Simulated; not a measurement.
# BaIBr: the cell at several levels of theory

One table from this session's results is given with a row withheld; the runs are named, their logs left out.

Code: an electronic-structure code. PAW datasets, plane waves, zero pressure. Spin-unpolarised throughout; all numbers are computed.

## Starting point

Space group Pnma (No. 62), orthorhombic; a = 8.814 Å, b = 5.124 Å, c = 10.192 Å in the conventional setting, 38.36 Å³ an atom. Ba has 4 Br at 3.31–3.34 Å and 5 I at 3.67–3.76 Å; I has 5 Ba at 3.67–3.76 Å and 6 Br at 4.00–4.19 Å; Br has 4 Ba at 3.31–3.34 Å and 6 I at 4.00–4.19 Å.

As a file:

```
CELL_PARAMETERS angstrom
8.81446 0.00000 0.00000
0.00000 5.12429 0.00000
0.00000 0.00000 10.19168
ATOMIC_POSITIONS crystal
Ba 0.72882 0.25000 0.37514
Ba 0.27118 0.75000 0.62486
Ba 0.77118 0.75000 0.87514
Ba 0.22882 0.25000 0.12486
I 0.47161 0.25000 0.83178
I 0.52839 0.75000 0.16822
I 0.02839 0.75000 0.33178
I 0.97161 0.25000 0.66822
Br 0.85647 0.25000 0.06669
Br 0.14353 0.75000 0.93331
Br 0.64353 0.75000 0.56669
Br 0.35647 0.25000 0.43331
```

Set-up of the first run:

The input, input.yaml:

```yaml
crystal:
  lattice:
    - [8.81446039, 0.0, 0.0]
    - [0.0, 5.12429103, 0.0]
    - [0.0, 0.0, 10.19167839]
  atoms:
    - { symbol: Ba, position: [0.72882454, 0.25, 0.37513703] }
    - { symbol: Ba, position: [0.27117546, 0.75, 0.62486297] }
    - { symbol: Ba, position: [0.77117546, 0.75, 0.87513703] }
    - { symbol: Ba, position: [0.22882454, 0.25, 0.12486297] }
    - { symbol: I, position: [0.47161056, 0.25, 0.83177655] }
    - { symbol: I, position: [0.52838944, 0.75, 0.16822345] }
    - { symbol: I, position: [0.02838944, 0.75, 0.33177655] }
    - { symbol: I, position: [0.97161056, 0.25, 0.66822345] }
    - { symbol: Br, position: [0.8564719, 0.25, 0.06668585] }
    - { symbol: Br, position: [0.1435281, 0.75, 0.93331415] }
    - { symbol: Br, position: [0.6435281, 0.75, 0.56668585] }
    - { symbol: Br, position: [0.3564719, 0.25, 0.43331415] }
kpoints:
  mp_grid: { grid: [4, 4, 2] }
hamiltonian:
  xc: pbe
scf:
  occupations: { method: fermi_dirac, width: 0.02 }
relax:
  f_tol: 0.005
  cell: {}
```

Command:

```bash
dft run input.yaml --threads 4 --pin off --max-ram 7372MiB --backend cpu --events-out ev --progress --plain --runs-dir out
```

Steps of the session up to this table: Relaxing with PBE; r2SCAN: cell and atoms; Relaxing with PBEsol; LDA: cell and atoms.

One table of the session follows, with a row left open; its other results are not shown here.

It belongs to the step «The cells side by side». 

```
 level  a (Å)  b (Å)   c (Å)  volume (Å³/atom)
   PBE  8.828  5.132  10.183            38.450
r2SCAN  8.783  5.110  10.146            37.948
PBEsol  8.598  5.008   9.954            35.718
   LDA      ?      ?       ?                 ?
```

Q: Estimate the row for LDA from the others.

The run gave: a (Å): 8.465; b (Å): 4.933; c (Å): 9.828; volume (Å³/atom): 34.201. In the column «a (Å)» it is the lowest.

In words: From the start to the first minimum the volume moved by +0.2 %. LDA gives the smallest cell and PBE the largest; they differ by 12.4 % in volume, a mean of 4.0 % in length.

Wall-clock times with 12 atoms in the input: PBE relaxation, 43 s; LDA relaxation, 64 s; PBEsol relaxation, 65 s; r2SCAN relaxation, 1.8 min. They ran on 4 threads of Intel Xeon Platinum 8259CL (Skylake/Cascade Lake). Each time covers all that its run computed. The hosts were shared, and the program was a development build.
